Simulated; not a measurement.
The system is CuO.

```
CELL_PARAMETERS angstrom
-2.34185 1.71130 0.00000
0.85003 0.00000 -5.05787
-2.34185 -5.13390 0.00000
ATOMIC_POSITIONS crystal
Cu 0.24800 0.00060 0.24330
Cu 0.74800 0.00060 0.74330
Cu 0.99800 0.50060 0.49330
Cu 0.49800 0.50060 0.99330
O 0.70720 0.75060 0.28410
O 0.20720 0.75060 0.78410
O 0.78880 0.25060 0.20250
O 0.30482 0.24579 0.75612
```

Program: an electronic-structure code. Alike in all runs: potentials or basis built-in PAW; no spin polarisation; cell as given; smearing fermi-dirac 0.05 eV.

**Question.** Order these runs on this cell by their pressure, lowest first.
A. level PBEsol+U; U Cu d U = 5.3 eV; k mesh 9 × 5 × 5; cutoff (eV) 420; points for each segment of the path 10; hubbard projectors ortho-atomic (the default); double counting fll (the default)
B. level PBE; k mesh 9 × 5 × 5; cutoff (eV) 300
C. level PBE; k mesh 16 × 9 × 9; cutoff (eV) 420

**Answer.** A (3.1 GPa), B (7.4 GPa), C (8.9 GPa).

Caveats: the run has no spin polarisation; the pressure holds a Pulay correction of +41.5 GPa for the finite cutoff (some runs); the cutoff lies under the one recommended for these potentials (some runs); U without spin polarisation on a metal has little footing (some runs); the PAW data sets come from PBE, with cores solved anew for the run's functional, which leaves a small shift of forces and pressure (some runs).

Wall times with 8 atoms in the input: PBEsol+U band structure, 48 s; PBE single point (2 runs), 9.9 to 87 s each. They ran on 4 threads of Arm Neoverse V1. Launch command: `dft run input.yaml --threads 4 --pin off --max-ram 11264MiB --backend cpu --events-out ev --progress --plain --runs-dir out`. This isn't a like-for-like benchmark. The hosts were shared, and the program was a development build.
